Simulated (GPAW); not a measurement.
Ta:

```
CELL_PARAMETERS angstrom
-1.65128 1.65128 1.65128
1.65128 -1.65128 1.65128
1.65128 1.65128 -1.65128
ATOMIC_POSITIONS crystal
Ta 0.00000 0.00000 0.00000
```

* Program: GPAW 26.7.0
* Task: relaxation of cell and atoms
* Functional: BLYP
* Potentials or basis: PAW data sets generated in the run's folder for this functional
* Cutoff: 600 eV
* Basis: pw
* k mesh: 11 × 11 × 11
* Occupations: fermi-dirac, width 0.05 eV
* Spin: no spin polarisation

At the start: pressure 8.5 GPa; volume 18.01 Å³/atom.

Problem. Where does the relaxation end?

Solution. Over 3 steps the energy falls by 19.6 meV/atom and the volume is 18.79 Å³/atom (+4.3 %); space group Im-3m (No. 229, to 0.05 Å).

Step by step:
```
step  energy change (eV)  largest force (eV/Å)  pressure (GPa)  volume (Å³)
   1              0.0000                0.0000            8.52        18.01
   2             -0.0196                0.0000            0.27        18.77
   3             -0.0196                0.0000            0.01        18.79
```

Final structure:
```
Ta
1.0
    -1.67482    1.67482    1.67482
     1.67482   -1.67482    1.67482
     1.67482    1.67482   -1.67482
Ta
1
Direct
  0.00000 0.00000 0.00000
```

Caveat: the real-space grid changes only in steps as the cell moves.

Run time: the BLYP cell relaxation behind this took 53 s (wall time) on one thread of Arm Neoverse N1. The host was shared, so the time is rough.
